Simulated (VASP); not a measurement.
Crystal: CsO2.

```
CELL_PARAMETERS angstrom
-2.23850 2.23850 3.67500
2.23850 -2.23850 3.67500
2.23850 2.23850 -3.67500
ATOMIC_POSITIONS crystal
Cs 0.00000 0.00000 0.00000
O 0.41890 0.41890 0.00000
O 0.58110 0.58110 0.00000
```

```yaml
Program: VASP 6.6.1
Task: relaxation of cell and atoms
Functional: PBE
Potentials_or_basis: VASP PAW PBE potentials, release 64 (Cs_sv, O)
Cutoff: 600 eV
k_mesh: 6 × 6 × 6
Occupations: gaussian, width 0.1 eV
Spin: no spin polarisation
```

At the start: pressure 8.6 GPa; volume 24.55 Å³/atom.

How do energy, volume and symmetry change on relaxing?

Over 10 steps the energy falls by 236.4 meV/atom and the volume is 24.63 Å³/atom (+0.3 %); space group I4/mmm (No. 139, to 0.05 Å).

The path:
| step | energy change (eV) | largest force (eV/Å) | pressure (GPa) | volume (Å³) |
| --- | --- | --- | --- | --- |
| 1 | 0.0000 | 10.6907 | 8.55 | 73.66 |
| 2 | 3.9155 | 1.3799 | -4.27 | 87.57 |
| 3 | 3.4578 | 2.4107 | -5.02 | 85.40 |
| 4 | 2.6363 | 3.5886 | -5.95 | 82.79 |
| 5 | 0.6474 | 5.0076 | -6.28 | 78.23 |
| 6 | -0.3566 | 3.7860 | -4.29 | 75.95 |
| 7 | -0.6626 | 1.6610 | -1.95 | 74.80 |
| 8 | -0.7086 | 0.0797 | -0.22 | 74.23 |
| 9 | -0.7087 | 0.0261 | -0.28 | 74.25 |
| 10 | -0.7093 | 0.0358 | -0.19 | 73.88 |

Final structure:
```
Cs O
1.0
    -2.23543    2.23543    3.69618
     2.23543   -2.23543    3.69618
     2.23543    2.23543   -3.69618
Cs O
1 2
Direct
  0.00000 0.00000 0.00000
  0.40863 0.40863 0.00000
  0.59137 0.59137 0.00000
```

Caveat: the standard files for N, O and F lose accuracy on very short bonds; an odd number of electrons without spin polarisation forces a metal; a magnetic or distorted state may lie lower.

Timing: the PBE cell relaxation behind this (3 atoms in its input) took 3.5 min of wall time on one MPI rank of Intel Xeon Platinum 8488C (Sapphire Rapids). The command was `mpirun -np 1 vasp_std > vasp.out`. The host was shared, so the time is rough.
